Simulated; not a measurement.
Crystal: SrHI.

```
CELL_PARAMETERS angstrom
4.37100 0.00000 0.00000
0.00000 4.37100 0.00000
0.00000 0.00000 8.45000
ATOMIC_POSITIONS crystal
I 0.50000 0.00000 0.30000
I 0.00000 0.50000 0.70000
Sr 0.50000 0.00000 0.80000
Sr 0.00000 0.50000 0.20000
H 0.50000 0.50000 0.00000
H 0.00000 0.00000 0.00000
```

Base run:

```yaml
Program: an electronic-structure code
Functional: PBEsol
Potentials_or_basis: built-in PAW
Cutoff: "420 eV (not typed: the program's choice for these potentials)"
k_mesh: 6 × 6 × 3
Occupations: fermi-dirac, width 0.05 eV
Spin: no spin polarisation
```

Its results: band gap on the k mesh 2.20 eV, indirect (least direct gap 2.34 eV); pressure -0.6 GPa; largest force 1.695 eV/Å.

Question: The run is repeated on the same cell with these changes: functional from PBEsol to LDA. What comes out?

Answer: Band gap on the k mesh 2.15 eV, indirect (least direct gap 2.30 eV); pressure -1.9 GPa; largest force 1.658 eV/Å.

LDA binds more tightly than PBEsol, so the same cell stands under less pressure.

Caveats: the k mesh misses the band edges, so the gap on the mesh is wider than the one along the path; spin-orbit coupling is left out, which moves the levels of the heavy elements; the PAW data sets come from PBE, with cores solved anew for the run's functional, which leaves a small shift of forces and pressure; forces of over 1 eV/Å show positions far from the minimum, so gaps and moduli don't describe the material at rest.

Wall times with 6 atoms in the input: PBEsol band structure, 16 s on 2 threads of Arm Neoverse V2; LDA band structure, 35 s on one thread of Intel Xeon at 2.3 GHz. Launch command of the longer: `dft run input.yaml --threads 1 --pin off --max-ram 3584MiB --backend cpu --events-out ev --progress --plain --runs-dir out`. Each time covers all that its run computed. The hosts were shared with other jobs. The program was a development build.
